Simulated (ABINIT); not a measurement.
BaSi:

```xyz
4
Lattice="2.5140 -5.9645 0.0000 2.5140 5.9645 0.0000 0.0000 0.0000 4.1310" Properties=species:S:1:pos:R:3 pbc="T T T"
Ba    2.5140    4.2944    1.0328
Ba    2.5140   -4.2944    3.0983
Si    2.5140    0.7396    1.0328
Si    2.5140   -0.7396    3.0983
```

Base run:

| Item | Value |
| --- | --- |
| Program | ABINIT 10.8.3 (patched build) |
| Functional | PBE |
| Potentials or basis | PseudoDojo NC SR PBE v0.4.1 standard |
| Cutoff | 490 eV |
| k mesh | 4 × 4 × 5 |
| Occupations | fermi-dirac, width 0.05 eV |
| Spin | no spin polarisation |

Its results: band gap on the k mesh none (metal or under the smearing width); pressure 0.6 GPa; largest force 0.441 eV/Å.

**Question.** The run is repeated on the same cell with these changes: functional from PBE to PBEsol; potentials or basis from PseudoDojo NC SR PBE v0.4.1 standard to PseudoDojo NC SR PBEsol v0.4 stringent; cutoff from 490 eV to 571 eV. What comes out?

**Answer.** Band gap on the k mesh none (metal or under the smearing width); pressure -1.0 GPa; largest force 0.473 eV/Å.

Caveats: this set's barium file shifts pressures by 1 GPa against other sets (some runs); this release of the barium file is off (some runs); the cutoff is short for stress, so the pressure is rough (some runs).

Wall time of the runs with 4 atoms in the input: PBE single point, 43 s on one thread of Arm Neoverse V1; PBEsol single point, 49 s on one thread of Arm Neoverse V2. Launch command: `abinit run.abi > log 2>&1`. The times give a sense of scale, and aren't a controlled comparison. The hosts were shared with other jobs.
